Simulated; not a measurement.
H4OF2: field gradients against cell size

Reference cell: a structure deposited in the COD whose atoms were relaxed with PBE, the cell held.

```cif
data_H4OF2
_symmetry_space_group_name_H-M 'P2_1/c'
_symmetry_Int_Tables_number 14
_cell_length_a 3.4710
_cell_length_b 6.0090
_cell_length_c 11.3700
_cell_angle_alpha 90.000
_cell_angle_beta 96.800
_cell_angle_gamma 90.000
loop_
_atom_site_label
_atom_site_type_symbol
_atom_site_symmetry_multiplicity
_atom_site_Wyckoff_symbol
_atom_site_fract_x
_atom_site_fract_y
_atom_site_fract_z
H1 H 4 e 0.0789 0.3511 0.3851
H5 H 4 e 0.2669 0.3059 0.0555
H9 H 4 e 0.3323 0.3970 0.1972
H13 H 4 e 0.5969 0.1845 0.1543
O O 4 e 0.4618 0.3324 0.1278
F21 F 4 e 0.1951 0.4868 0.3038
F25 F 4 e 0.9774 0.2508 0.4474
```

One atom of each set is listed.

Level of theory: DFT, PBE, plane waves and PAW, scalar-relativistic, 420 eV cutoff, Γ-centred 6×4×2 k-points, Fermi–Dirac smearing 0.02 eV.

The cell is scaled uniformly, and the ions relax again at each size. Five of the sites with a gradient are followed.

(1) How do the gradients (10²¹ V/m²) respond?

Results:

(1) 

```json
{"V/V₀": "0.95", "H1 V_zz (η)": "1.72 (0.03)", "H5 V_zz (η)": "2.45 (0.15)", "H9 V_zz (η)": "2.05 (0.15)", "H13 V_zz (η)": "1.96 (0.18)", "O V_zz (η)": "-12.88 (0.10)"}
{"V/V₀": "0.99", "H1 V_zz (η)": "1.74 (0.04)", "H5 V_zz (η)": "2.45 (0.15)", "H9 V_zz (η)": "2.04 (0.15)", "H13 V_zz (η)": "1.95 (0.19)", "O V_zz (η)": "-12.96 (0.10)"}
{"V/V₀": "1.00", "H1 V_zz (η)": "1.74 (0.04)", "H5 V_zz (η)": "2.44 (0.15)", "H9 V_zz (η)": "2.04 (0.15)", "H13 V_zz (η)": "1.94 (0.19)", "O V_zz (η)": "-12.96 (0.10)"}
```

Logarithmic slopes d ln|V_zz|/d ln V over the series: H1 0.2, H5 0.0, H9 -0.1, H13 -0.2, O 0.1. Point charges on a uniformly scaled lattice would give −1; atoms that shift within the cell as it changes, and charge that moves in the bonds, make the difference.

Cost: 3 timed runs behind this (inputs of 28 atoms) needed 64 s to 3.8 min of wall time each, on one thread of Arm Neoverse V1. Launch command: `dft run input.yaml --threads 1 --pin off --max-ram 3072MiB --backend cpu --events-out ev --progress --plain --runs-dir out`. The hosts were shared with other jobs. The program was a development build.
